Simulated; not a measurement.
# SrSi: strain energy, fitted

SrSi, Cmcm, a = 4.747 Å, b = 11.253 Å, c = 4.002 Å. The structure is a COD entry; whether it is the stable form wasn't checked. The program: PBEsol, PAW, 420 eV, Γ-centred 8×4×10 mesh on 8 atoms, Gaussian smearing 0.10 eV; no spin polarisation. Series: equal strain along all axes, cell held, atoms relaxed; x is the strain in per cent. y is the free energy over the unstrained cell, V0 = 26.725 Å³/atom.

| x (%) | y (meV/atom) |
| --- | --- |
| -4.5 | ? |
| -3.0 | 35.53 |
| -1.5 | 8.52 |
| 0.0 | 0.00 |
| 1.5 | 7.53 |
| 3.0 | 28.81 |
| 4.5 | 61.67 |

Fit y = c2 x² + c3 x³ to the other rows, turn c2 into a modulus, and predict the missing energy.

Least squares on the rows shown. y = 3.5827 x² − 0.12021 x³. In eV per unit strain² c2 is 35.83; the stiffness is B for this strain (E = 9/2 B V0 ε², shape held): 2 × 35.83 × 160.2 / (9 × 26.725) = 48 GPa. At x = -4.5 the fit asked for gives 83.50 meV/atom. The run gave 83.77 meV/atom, so the fit is 0.27 meV/atom too low, 0.32 % of the span of the series, against an rms of 0.11 meV/atom on the fitted rows. The row lies outside the fitted range. With a term in x⁴ added, a fit to the same known rows predicts 84.38 meV/atom, which misses by about as much or more on the other side: the known rows don't fix the higher terms.

Wall-clock times with 8 atoms in the input, where recorded: PBEsol single point, 42 s; PBEsol relaxation (6 runs), 2.3 to 2.7 min each. They ran on one thread of Arm Neoverse V1. Launch command: `dft run input.yaml --threads 1 --pin off --max-ram 2560MiB --backend cpu --events-out ev --progress --plain --runs-dir out`. Each time covers all that its run computed. The hosts were shared, and the program was a development build.
